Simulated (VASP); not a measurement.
# Nudged elastic band: force threshold EDIFFG (eV/Å) in 8 materials

VASP 6.6.1, nudged elastic band with PBE. Wanted: barrier within 0.02 eV.

How a row was found: one setting at a time is tightened, the rest of the input stays as it is, and the loosest value from which all tighter runs agree with the tightest within half of the tolerance is taken.

| Material | Force threshold EDIFFG (eV/Å) |
|---|---|
| Mg (defect) | -0.05 |
| Al (slab) | -0.05 |
| LiF (P6_3mc) | -0.05 |
| Ba (slab) | -0.05 |
| Ag (slab) | -0.1 |
| Rh (slab) | -0.1 |
| C₄H₈ (molecule in box) | -0.1 |
| Ta (slab) | -0.1 |

Timing: 8 timed runs behind this (PBE relaxation) needed 59 min to 4.5 h of wall time each (median 2.4 h), on 2 to 8 MPI ranks of various AMD EPYC and Intel Xeon processors. Shared hosts.
